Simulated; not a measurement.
**How settings move the G0W0 gap of Zn2SeS (R3m)**

A 4-atom cell of Zn2SeS (R3m) from a materials database, relaxed with r2SCAN; one-shot G0W0 without spin-orbit coupling. No spin polarisation and no zero-point or thermal motion.

```cif
data_structure
_symmetry_space_group_name_H-M 'P 1'
_symmetry_Int_Tables_number 1
_cell_length_a 6.7740
_cell_length_b 6.7740
_cell_length_c 6.7740
_cell_angle_alpha 33.529
_cell_angle_beta 33.529
_cell_angle_gamma 33.529
_cell_volume 84.47
loop_
_atom_site_label
_atom_site_type_symbol
_atom_site_fract_x
_atom_site_fract_y
_atom_site_fract_z
_atom_site_occupancy
Zn1 Zn 0.00377 0.00377 0.00377 1
Zn2 Zn 0.49639 0.49639 0.49639 1
Se1 Se 0.62444 0.62444 0.62444 1
S1 S 0.12539 0.12539 0.12539 1
```

Gaps are read over the mesh points alone. G0W0 here is at a finite number of bands, screening cutoff and k mesh, not at the basis limit.

| start | potentials | frequency model | mesh | empty bands | screening cutoff (eV) | Kohn-Sham gap (eV) | G0W0 gap (eV) | rough cost |
| --- | --- | --- | --- | --- | --- | --- | --- | --- |
| PBE | PAW | contour deformation | 4×4×4 | 137 | 80 | 1.48 | 2.64 | 3 core-minutes |
| PBE | PAW | contour deformation | 4×4×4 | 317 | 140 | 1.48 | 2.60 | 16 core-minutes |
| HSE06 | PAW | contour deformation | 4×4×4 | 317 | 140 | 2.63 | 3.15 | 22 core-minutes |

Over the mesh points the PBE gap of 1.48 eV becomes a quasiparticle gap of 2.60 eV (direct at Γ), a change of +1.12 eV. Renormalisation factors Z lie between 0.75 and 0.80.

Raising bands and cutoff together moves the gap by -0.04 eV (80 to 140 eV); the last step is still large, so the basis limit isn't reached. Starting from HSE06 (2.63 eV against PBE's 1.48 eV) gives 3.15 eV, +0.55 eV from G0W0@PBE at the same screening cutoff.

With a shallow d shell on the cation, G0W0 converges slowly in bands and cutoff, so these values are in doubt.

Hardware used for the timed runs behind this: 2 threads of Arm Neoverse V2. The hosts were shared with other jobs. The program was a development build.
